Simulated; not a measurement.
Cs2SeCl6, a database entry at a rescaled volume

```yaml
crystal:
  lattice:
    - [0.00000, 5.08836, 5.08836]
    - [5.08836, 0.00000, 5.08836]
    - [5.08836, 5.08836, 0.00000]
  atoms:
    - { symbol: Se, position: [0.00000, 0.00000, 0.00000] }
    - { symbol: Cs, position: [0.25000, 0.25000, 0.25000] }
    - { symbol: Cs, position: [0.75000, 0.75000, 0.75000] }
    - { symbol: Cl, position: [0.76500, 0.23500, 0.23500] }
    - { symbol: Cl, position: [0.23500, 0.76500, 0.23500] }
    - { symbol: Cl, position: [0.23500, 0.76500, 0.76500] }
    - { symbol: Cl, position: [0.76500, 0.23500, 0.76500] }
    - { symbol: Cl, position: [0.23500, 0.23500, 0.76500] }
    - { symbol: Cl, position: [0.76500, 0.76500, 0.23500] }
```

Level: r2SCAN, no spin polarisation; 500 eV; 6×6×6 Γ-centred mesh; fermi-dirac occupations (width 0.1 eV); the program, fixed geometry.

(1) What do density and ELF say about some of the short contacts?

(2) Where is the largest force?

(3) What does the stress say?

(4) What is the character of the valence top and the conduction bottom?

(5) What is the formation energy?

(6) Is there a gap, and of what kind?

(7) Give the Bader charges.

Origin: a database entry at a rescaled volume.

Answers

(1) Se–Cl at 2.39 Å: least valence density 0.57 e/Å³ and ELF 0.55 there. Cs–Cl at 3.60 Å: least valence density 0.06 e/Å³ and ELF 0.03 there, a closed-shell (ionic or weak) contact. These are pseudo-fields; inside the PAW spheres they differ from the all-electron ones.

(2) The largest is on Cl8 (and as large on other atoms): 0.30 eV/Å, components (0.00, 0.00, 0.30). It makes 180° with the line to a nearest neighbour, Se1 at 2.39 Å, pointing away from it.

(3) The pressure is 1.8 GPa (compression positive), so with the atoms held at these fractions the cell would first expand.

(4) Within 0.7 eV of the edges, the states project mainly on Cl p (94 %) below the gap and on Se p (48 %) and Cl p (44 %) above it.

(5) -1.36 eV an atom against the elements' usual phases (free molecules for gases, crystals otherwise, with no correction for O₂ or N₂), so it is bound against them; other compounds may still compete. Relaxing would lower it.

(6) The gap is 2.81 eV, indirect (the least direct gap found is 3.01 eV).

(7) Bader charges in e: Cs +0.88, Se +1.31, Cl -0.51. In the mean Se gives up most and Cl takes most.

Timing: the run behind this (9 atoms in its input) took 2.2 min on one thread of Arm Neoverse V1, with a peak memory of 1.3 GiB. Launch command: `dft run input.yaml --threads 1 --pin off --max-ram 2560MiB --backend cpu --events-out ev --progress --plain --runs-dir out`. The host was shared, and the program was a development build.
